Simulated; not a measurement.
Input file:

```yaml
crystal:
  lattice:
    - [3.0824143785, 1.7796327711, 4.0808610914]
    - [-3.0824143785, 1.7796327711, 4.0808610914]
    - [0.0, -3.5592655423, 4.0808610914]
  atoms:
    - { symbol: B, position: [0.1833900802, 0.7186140804, 0.1833900802] }
    - { symbol: B, position: [0.1833900802, 0.1833900802, 0.7186140804] }
    - { symbol: B, position: [0.7186140804, 0.1833900802, 0.1833900802] }
    - { symbol: B, position: [0.2813859196, 0.8166099198, 0.8166099198] }
    - { symbol: B, position: [0.8166099198, 0.2813859196, 0.8166099198] }
    - { symbol: B, position: [0.8166099198, 0.8166099198, 0.2813859196] }
    - { symbol: B, position: [0.0117263959, 0.326307991, 0.0117263959] }
    - { symbol: B, position: [0.0117263959, 0.0117263959, 0.326307991] }
    - { symbol: B, position: [0.326307991, 0.0117263959, 0.0117263959] }
    - { symbol: B, position: [0.673692009, 0.9882736041, 0.9882736041] }
    - { symbol: B, position: [0.9882736041, 0.673692009, 0.9882736041] }
    - { symbol: B, position: [0.9882736041, 0.9882736041, 0.673692009] }
    - { symbol: P, position: [0.405145299, 0.405145299, 0.405145299] }
    - { symbol: P, position: [0.594854701, 0.594854701, 0.594854701] }
basis:
  ecutwfc: 500
kpoints:
  mp_grid: { grid: [6, 6, 6] }
hamiltonian:
  xc: r2scan
scf:
  occupations: { method: gaussian, width: 0.02 }
output:
  forces: true
  stress: true
  eigenvalues: true
relax:
  adjacent_minimum: "off"
  f_tol: 0.01
  max_steps: 30
  cell: { stress_tol: 0.1, fix: [volume] }
```

Run as
```bash
dft run input.yaml --threads 4 --pin off --max-ram 10240MiB --backend cpu --events-out ev --progress --plain --runs-dir out
```

The calculation used DFT r2SCAN, scalar-relativistic, plane waves, PAW.

From the run's log, abridged (final results; tables in files aren't shown):

```
SCF 5 converged in 3 iterations: F = -3400.862559 eV  dr2 = 5.38e-10
SCF converged after 3 iterations
Free energy (F): -3400.862559 eV
Harris-Foulkes:  -3400.862559 eV  (|F-HF|=1.08e-10)
Internal energy: -3400.862559 eV  (E = F + TS)
E sigma→0 (E₀):  -3400.862559 eV
Fermi energy:    7.881686 eV
--- Per-component energies (eV) ---
  E_band       = 45.962422
  E_kinetic    = 711.571762
  E_local      = -569.266338  (includes V_loc(G=0)·N_el)
  E_nonlocal   = 195.613428
  E_hartree    = 173.133527
  E_xc         = -489.520331
  E_vxc        = -619.106820  (∫ρ·V_xc dr)
  E_paw        = -2110.818127  (= ΣΔE_a)
  E_vpaw       = -48.071820  (= ΣTr[D̂ρ^β])
  E_aug_tail   = -0.000017  (compensation charges beyond the density's cutoff)
  E_vtau       = 28.955139  (kinetic-family band-sum trace: ∫τ·v_τ [+ j·A + Jᵃ·Aᵃ] dr)
  E_ewald      = -1311.173474
  E_core_change = -0.402989  (= ΣΔE_core)
  E_smearing   =  0.000000  (= −TS)
--- Forces (eV/Å), atoms counted from 1 ---
  atom   1  B     -0.00161435     0.00093204     0.00053390
  atom   2  B      0.00000000    -0.00186409     0.00053390
  atom   3  B      0.00161435     0.00093204     0.00053390
  atom   4  B     -0.00161435    -0.00093204    -0.00053390
  atom   5  B      0.00161435    -0.00093204    -0.00053390
  atom   6  B      0.00000000     0.00186409    -0.00053390
  atom   7  B      0.00233750    -0.00134956    -0.00793295
  atom   8  B      0.00000000     0.00269912    -0.00793295
  atom   9  B     -0.00233750    -0.00134956    -0.00793295
  atom  10  B      0.00233750     0.00134956     0.00793295
  atom  11  B     -0.00233750     0.00134956     0.00793295
  atom  12  B      0.00000000    -0.00269912     0.00793295
  atom  13  P      0.00000000     0.00000000    -0.00025677
  atom  14  P      0.00000000     0.00000000     0.00025677
--- Stress (GPa, compression-positive) ---
      -16.456376       0.000000       0.000000
        0.000000     -16.456376       0.000000
        0.000000       0.000000     -16.554152
  P = ⅓ Tr σ = -16.4890 GPa (-164.890 kbar)
--- Band table (eV; the first three rows and the last of 32) ---
  k-point 0: bands = ["-8.4729", "-5.2569", "-3.8628", "-3.8628", "-3.6586", "-2.4460", "-0.9632", "-0.9632", "0.0168", "0.0168", "0.6650", "1.6316", "1.8662", "1.8662", "3.2227", "4.3872", "4.3872", "4.4992", "5.2274", "6.0822", "6.0822", "6.4630", "6.4630", "11.0434", "11.0829", "11.2502", "11.2502", "12.1144", "12.1144", "13.9051", "14.0424", "14.1345", "14.9020", "14.9020", "15.1408", "15.1408", "15.2057"]
  k-point 1: bands = ["-8.3658", "-5.6380", "-3.8685", "-3.7588", "-3.5734", "-2.7189", "-0.8546", "-0.6628", "-0.2206", "0.3861", "0.7836", "1.1207", "2.3033", "2.6772", "3.5012", "3.6888", "3.9870", "4.5565", "5.4814", "5.6899", "5.9168", "6.0786", "6.4807", "10.5607", "11.1832", "11.4993", "11.6245", "12.2517", "12.2867", "13.3900", "13.5014", "14.0593", "14.6171", "14.8674", "14.9739", "15.1068", "15.6130"]
  k-point 2: bands = ["-8.0806", "-6.3142", "-3.8764", "-3.8184", "-3.2025", "-3.1075", "-0.8721", "-0.5386", "-0.2211", "0.7308", "1.3342", "1.7928", "2.3726", "2.7561", "3.5259", "3.9707", "4.3115", "4.4115", "4.7915", "4.8514", "5.4093", "5.7615", "6.4755", "9.7317", "11.1165", "11.1485", "11.5692", "12.6669", "13.0518", "13.0550", "13.6573", "13.9450", "14.3188", "14.7434", "14.9057", "15.6476", "15.6729"]
  k-point 31: bands = ["-7.7789", "-5.9428", "-4.1441", "-4.1441", "-3.9458", "-3.8377", "-1.3673", "-1.3673", "1.1327", "1.1327", "1.5908", "2.6668", "3.3059", "3.3059", "3.7467", "3.7467", "4.3665", "4.9999", "5.4219", "5.4219", "5.7567", "5.7567", "6.6158", "9.3647", "10.1606", "10.5357", "11.3650", "11.3650", "11.9231", "11.9231", "12.8812", "12.8812", "13.2689", "13.4217", "13.7019", "13.7019", "15.7638"]
--- Relaxed structure (4 steps of the walk, 4 accepted, 1 SCFs on fresh bases) ---
  F+E_penalty+E_count = -3400.86255921 eV   max|allowed force component| = 7.933e-3 eV/Å   (the final SCF, on the basis selected at the relaxed cell)
  cell:  # Å, volume = 134.3150 Å³
    - [3.08028182, 1.77840153, 4.08651361]
    - [-3.08028182, 1.77840153, 4.08651361]
    - [0.0, -3.55680307, 4.08651361]
  atoms:
    - { symbol: B, position: [0.18299723, 0.71943397, 0.18299723] }
    - { symbol: B, position: [0.18299723, 0.18299723, 0.71943397] }
    - { symbol: B, position: [0.71943397, 0.18299723, 0.18299723] }
    - { symbol: B, position: [0.28056602, 0.81700276, 0.81700276] }
    - { symbol: B, position: [0.81700276, 0.28056602, 0.81700276] }
    - { symbol: B, position: [0.81700276, 0.81700276, 0.28056602] }
    - { symbol: B, position: [0.01108922, 0.32603183, 0.01108922] }
    - { symbol: B, position: [0.01108922, 0.01108922, 0.32603183] }
    - { symbol: B, position: [0.32603183, 0.01108922, 0.01108922] }
    - { symbol: B, position: [0.67396816, 0.98891077, 0.98891077] }
    - { symbol: B, position: [0.98891077, 0.67396816, 0.98891077] }
    - { symbol: B, position: [0.98891077, 0.98891077, 0.67396816] }
    - { symbol: P, position: [0.40506140, 0.40506140, 0.40506140] }
    - { symbol: P, position: [0.59493859, 0.59493859, 0.59493859] }
```

The relaxation met its thresholds.

It took 28 s on 4 threads of Intel(R) Xeon(R) Processor @ 2.70GHz, with other jobs on the host, peak memory 0.84 GiB.